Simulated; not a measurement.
# What DFT gives for NaAlSi

```xyz
6
Lattice="4.1146 0.0000 0.0000 0.0000 4.1146 0.0000 0.0000 0.0000 7.3425" Properties=species:S:1:pos:R:3 pbc="T T T"
Al    3.0859    1.0286    0.0000
Al    1.0286    3.0859    0.0000
Si    1.0286    1.0286    1.6374
Si    3.0859    3.0859    5.7052
Na    1.0286    1.0286    4.5671
Na    3.0859    3.0859    2.7755
```

Method: PBE, no spin polarisation; PAW, plane waves to 420 eV, 8×8×5 Γ-centred mesh, fermi-dirac occupations (width 0.1 eV), atoms fixed.

Task: Metal or insulator?

Result: It is a metal, with about 0.62 states/eV a cell as the mean within 0.25 eV of the Fermi level, mostly Si p (62 %) and Al s (15 %).

Task: Which element gives electrons and which takes them?

Result: Bader charges in e: Na +0.78, Al +1.41, Si -2.19. In the mean Al gives up most and Si takes most.

Task: What is the formation energy?

Result: -0.08 eV an atom against the elements' usual phases (free molecules for gases, crystals otherwise, with no correction for O₂ or N₂), so it is bound against them; other compounds may still compete. Relaxing would lower it.

Task: Where is the largest force?

Result: The largest is on Si3 (and as large on other atoms): 0.93 eV/Å, components (0.00, 0.00, -0.93). It makes 51° with the line to a nearest neighbour, Al1 at 2.63 Å.

Task: What does the stress say?

Result: The pressure is -0.8 GPa (compression positive), so with the atoms held at these fractions the cell would first shrink; the forces are large, so a full relaxation may end otherwise. The principal stresses -1.7, -0.3, -0.3 GPa differ, so its shape would change too.

Origin: a database entry at a rescaled volume.

The run behind this (6 atoms in its input) needed 71 s of wall time on one thread (processor not recorded). Launch command: `dft run input.yaml --threads 1 --pin off --max-ram 2560MiB --backend cpu --events-out ev --progress --plain --runs-dir out`. The program was a development build.
